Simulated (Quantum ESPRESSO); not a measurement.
# Ti3Si (P1) in Quantum ESPRESSO: reference runs

Aim: a first look at Ti3Si with PBE, on the cell as given.

Everything below comes from runs of Quantum ESPRESSO 7.5. Logs are shortened: lines on timing, memory, paths and dates and some standing lists are left out, and cuts for length are marked.

## (1) The crystal as given

The typed cell holds 4 atoms: a = 4.540 Å, b = 4.589 Å, c = 4.269 Å, α = 61.39°, β = 56.91°, γ = 54.61°.

The cell comes from a database or a generator and needn't be the stable form of this composition.

## (2) Single point, PBE

File pw.in:

```
&CONTROL
  calculation = 'scf'
  prefix = 'pwscf'
  outdir = './tmp'
  pseudo_dir = './pseudo'
  tprnfor = .true.
  tstress = .true.
  disk_io = 'nowf'
/
&SYSTEM
  ibrav = 0
  nat = 4
  ntyp = 2
  ecutwfc = 55
  ecutrho = 440
  nbnd = 28
  occupations = 'smearing'
  smearing = 'fd'
  degauss = 0.00367493
/
&ELECTRONS
  conv_thr = 8d-10
  electron_maxstep = 120
  mixing_beta = 0.5
/
ATOMIC_SPECIES
Ti    47.8670 ti_pbe_v1.4.uspp.F.UPF
Si    28.0850 Si.pbe-n-rrkjus_psl.1.0.0.UPF
CELL_PARAMETERS angstrom
   0.1654439800    3.0914378800    3.3203062900
   3.0213693500    0.0314412500    3.4543090200
   2.9134432100    3.1175144600    0.1393674000
ATOMIC_POSITIONS crystal
Ti     0.7737527100    0.7187923800    0.7594607100
Ti     0.2509218400    0.2466653600    0.2142263300
Ti     0.9730582400    0.9828335200    0.0705123800
Si     0.5022672100    0.5517087500    0.4558005800
K_POINTS automatic
8 7 8 0 0 0
```

Potentials or basis: SSSP 1.3 efficiency PBE.

Command:

```console
OMP_NUM_THREADS=1 pw.x -in pw.in > pw.out
```

pw.out:

```text
This program is part of the open-source Quantum ESPRESSO suite
     for quantum simulation of materials; please cite
[... 6 lines left out ...]
     --------------------
     sticks:   dense  smooth     PW     G-vecs:    dense   smooth      PW
     Sum        2121    1067    333                62081    21925    3833

     Using Slab Decomposition

     bravais-lattice index     =            0
     lattice parameter (alat)  =       8.5788  a.u.
     unit-cell volume          =     398.1498 (a.u.)^3
     number of atoms/cell      =            4
     number of atomic types    =            2
     number of electrons       =        40.00
     number of Kohn-Sham states=           28
     kinetic-energy cutoff     =      55.0000  Ry
     charge density cutoff     =     440.0000  Ry
     scf convergence threshold =      8.0E-10
     mixing beta               =       0.5000
     number of iterations used =            8  plain     mixing
     Exchange-correlation= PBE
                           (   1   4   3   4   0   0   0)

     celldm(1)=   8.578773  celldm(2)=   0.000000  celldm(3)=   0.000000
     celldm(4)=   0.000000  celldm(5)=   0.000000  celldm(6)=   0.000000

     crystal axes: (cart. coord. in units of alat)
               a(1) = (   0.036444   0.680980   0.731395 )
               a(2) = (   0.665545   0.006926   0.760913 )
               a(3) = (   0.641771   0.686724   0.030700 )

     reciprocal axes: (cart. coord. in units 2 pi/alat)
               b(1) = ( -0.828265  0.741962  0.717702 )
               b(2) = (  0.763307 -0.742548  0.653330 )
               b(3) = (  0.813639  0.727922 -0.718288 )

     PseudoPot. # 1 for Ti read from file:
     ti_pbe_v1.4.uspp.F.UPF
     Pseudo is Ultrasoft + core correction, Zval = 12.0
     Generated by new atomic code, or converted to UPF format
     Using radial grid of  851 points,  6 beta functions with:
                l(1) =   0
                l(2) =   0
                l(3) =   1
                l(4) =   1
                l(5) =   2
                l(6) =   2
     Q(r) pseudized with  6 coefficients,  rinner =    1.000   1.000   1.000
                                                       1.000   1.000

     PseudoPot. # 2 for Si read from file:
     Si.pbe-n-rrkjus_psl.1.0.0.UPF
     Pseudo is Ultrasoft + core correction, Zval =  4.0
     Generated using "atomic" code by A. Dal Corso  v.5.1
     Using radial grid of 1141 points,  6 beta functions with:
                l(1) =   0
                l(2) =   0
                l(3) =   1
                l(4) =   1
                l(5) =   2
                l(6) =   2
     Q(r) pseudized with 0 coefficients

     atomic species   valence    mass     pseudopotential
     Ti               12.00    47.86700     Ti( 1.00)
     Si                4.00    28.08500     Si( 1.00)

     No symmetry found

   Cartesian axes

     site n.     atom                  positions (alat units)
         1        Ti     tau(   1) = (   0.9939874   1.0534281   1.1361723  )
         2        Ti     tau(   2) = (   0.3107958   0.3196954   0.3777905  )
         3        Ti     tau(   3) = (   0.7348349   0.7178625   1.4617051  )
         4        Si     tau(   4) = (   0.6780114   0.6588641   0.8011508  )

     number of k points=   226  Fermi-Dirac smearing, width (Ry)=  0.0037

     Number of k-points >= 100: set verbosity='high' to print them.

     Dense  grid:    62081 G-vectors     FFT dimensions: (  60,  60,  54)

     Smooth grid:    21925 G-vectors     FFT dimensions: (  45,  45,  40)

     Check: negative core charge=   -0.000004

     Initial potential from superposition of free atoms

     starting charge      36.9993, renormalised to      40.0000

     negative rho (up, down):  4.356E-03 0.000E+00
     Starting wfcs are   34 randomized atomic wfcs

     Self-consistent Calculation

     iteration #  1     ecut=    55.00 Ry     beta= 0.50
     Davidson diagonalization with overlap
     ethr =  1.00E-02,  avg # of iterations =  3.1

     negative rho (up, down):  4.629E-03 0.000E+00

     total energy              =    -368.76862146 Ry
     estimated scf accuracy    <       1.42115760 Ry

     iteration #  2     ecut=    55.00 Ry     beta= 0.50
     Davidson diagonalization with overlap
     ethr =  3.55E-03,  avg # of iterations =  2.9

     negative rho (up, down):  3.413E-03 0.000E+00

     total energy              =    -369.08211917 Ry
     estimated scf accuracy    <       0.44117716 Ry

     iteration #  3     ecut=    55.00 Ry     beta= 0.50
     Davidson diagonalization with overlap
     ethr =  1.10E-03,  avg # of iterations =  4.2

     negative rho (up, down):  3.208E-03 0.000E+00

     total energy              =    -369.05216392 Ry
     estimated scf accuracy    <       1.77803411 Ry

     iteration #  4     ecut=    55.00 Ry     beta= 0.50
     Davidson diagonalization with overlap
     ethr =  1.10E-03,  avg # of iterations =  2.2

     negative rho (up, down):  2.959E-03 0.000E+00

     total energy              =    -369.18402609 Ry
     estimated scf accuracy    <       0.08741145 Ry

     iteration #  5     ecut=    55.00 Ry     beta= 0.50
     Davidson diagonalization with overlap
     ethr =  2.19E-04,  avg # of iterations =  5.4

     negative rho (up, down):  2.560E-03 0.000E+00

     total energy              =    -369.19683136 Ry
     estimated scf accuracy    <       0.16559621 Ry

     iteration #  6     ecut=    55.00 Ry     beta= 0.50
     Davidson diagonalization with overlap
     ethr =  2.19E-04,  avg # of iterations =  1.8

     negative rho (up, down):  2.370E-03 0.000E+00

     total energy              =    -369.20537346 Ry
     estimated scf accuracy    <       0.00700369 Ry

     iteration #  7     ecut=    55.00 Ry     beta= 0.50
     Davidson diagonalization with overlap
     ethr =  1.75E-05,  avg # of iterations =  6.4

     negative rho (up, down):  2.257E-03 0.000E+00

     total energy              =    -369.20739200 Ry
     estimated scf accuracy    <       0.00355794 Ry

     iteration #  8     ecut=    55.00 Ry     beta= 0.50
     Davidson diagonalization with overlap
     ethr =  8.89E-06,  avg # of iterations =  1.1

     negative rho (up, down):  2.222E-03 0.000E+00

     total energy              =    -369.20745282 Ry
     estimated scf accuracy    <       0.00066626 Ry

     iteration #  9     ecut=    55.00 Ry     beta= 0.50
     Davidson diagonalization with overlap
     ethr =  1.67E-06,  avg # of iterations =  4.6

     negative rho (up, down):  2.218E-03 0.000E+00

     total energy              =    -369.20750291 Ry
     estimated scf accuracy    <       0.00002956 Ry

     iteration # 10     ecut=    55.00 Ry     beta= 0.50
     Davidson diagonalization with overlap
     ethr =  7.39E-08,  avg # of iterations =  5.0

     negative rho (up, down):  2.215E-03 0.000E+00

     total energy              =    -369.20751177 Ry
     estimated scf accuracy    <       0.00000195 Ry

     iteration # 11     ecut=    55.00 Ry     beta= 0.50
     Davidson diagonalization with overlap
     ethr =  4.88E-09,  avg # of iterations =  2.4

     negative rho (up, down):  2.215E-03 0.000E+00

     total energy              =    -369.20751203 Ry
     estimated scf accuracy    <       0.00000006 Ry

     iteration # 12     ecut=    55.00 Ry     beta= 0.50
     Davidson diagonalization with overlap
     ethr =  1.47E-10,  avg # of iterations =  4.9

     negative rho (up, down):  2.215E-03 0.000E+00

     total energy              =    -369.20751206 Ry
     estimated scf accuracy    <          8.0E-09 Ry

     iteration # 13     ecut=    55.00 Ry     beta= 0.50
     Davidson diagonalization with overlap
     ethr =  2.01E-11,  avg # of iterations =  2.0

     negative rho (up, down):  2.215E-03 0.000E+00

     total energy              =    -369.20751206 Ry
     estimated scf accuracy    <          1.9E-09 Ry

     iteration # 14     ecut=    55.00 Ry     beta= 0.50
     Davidson diagonalization with overlap
     ethr =  4.85E-12,  avg # of iterations =  1.7

     negative rho (up, down):  2.215E-03 0.000E+00

     End of self-consistent calculation

     Number of k-points >= 100: set verbosity='high' to print the bands.

     the Fermi energy is    14.4837 ev

!    total energy              =    -369.20751206 Ry
     estimated scf accuracy    <          3.6E-10 Ry
     smearing contrib. (-TS)   =      -0.00359253 Ry
     internal energy E=F+TS    =    -369.20391953 Ry

     The total energy is F=E-TS. E is the sum of the following terms:
     one-electron contribution =    -124.86966832 Ry
     hartree contribution      =      79.57424486 Ry
     xc contribution           =     -60.83110406 Ry
     ewald contribution        =    -263.07739202 Ry

     convergence has been achieved in  14 iterations

     negative rho (up, down):  2.215E-03 0.000E+00

     Forces acting on atoms (cartesian axes, Ry/au):

     atom    1 type  1   force =     0.00215816   -0.03550035    0.00525031
     atom    2 type  1   force =     0.03951272    0.01820687    0.01413717
     atom    3 type  1   force =    -0.04441091   -0.02858751    0.02997132
     atom    4 type  2   force =     0.00274003    0.04588100   -0.04935880

     Total force =     0.107805     Total SCF correction =     0.000009

     Computing stress (Cartesian axis) and pressure

     negative rho (up, down):  2.215E-03 0.000E+00
          total   stress  (Ry/bohr**3)                   (kbar)     P=      119.76
   0.00083354   0.00003596  -0.00049059          122.62        5.29      -72.17
   0.00003596   0.00080729  -0.00016075            5.29      118.76      -23.65
  -0.00049059  -0.00016075   0.00080143          -72.17      -23.65      117.89

=------------------------------------------------------------------------------=
   JOB DONE.
=------------------------------------------------------------------------------=
```

It took 6.3 min on 1 thread of Intel Xeon Platinum 8488C (Sapphire Rapids), shared host; peak memory 0.51 GiB.

Results:

| Property | Result |
| --- | --- |
| Free energy | -5023.3241 eV |
| Pressure | 12.0 GPa |
| Largest force | 1.734 eV/Å |
| Band gap on the k mesh | none (metal or under the smearing width) |

Forces in eV/Å, atoms in the order of the input:
```
Ti   0.055 -0.913  0.135
Ti   1.016  0.468  0.363
Ti  -1.142 -0.735  0.771
Si   0.070  1.180 -1.269
```

Stress tensor (GPa, compression positive):
```
12.26  0.53 -7.22
 0.53 11.88 -2.36
-7.22 -2.36 11.79
```

Levels at points of the mesh, in eV from the Fermi level:
| k point | band 17 | band 18 | band 19 | band 20 | band 21 | band 22 | band 23 | band 24 |
| --- | --- | --- | --- | --- | --- | --- | --- | --- |
| (0.00, 0.00, 0.00) | -2.17 | -1.73 | -0.16 | -0.08 | 0.12 | 1.46 | 2.16 | 2.32 |
| (0.00, 0.00, -0.50) | -0.63 | -0.50 | -0.43 | -0.18 | -0.06 | 0.39 | 0.88 | 1.02 |
| (-0.50, 0.00, 0.00) | -0.78 | -0.58 | -0.41 | -0.16 | 0.11 | 0.32 | 0.79 | 1.17 |
| (-0.50, 0.00, -0.50) | -1.83 | -1.49 | -0.82 | -0.34 | 0.27 | 0.74 | 1.13 | 1.87 |

Caveat: forces of over 1 eV/Å show positions far from the minimum, so gaps and moduli don't describe the material at rest.
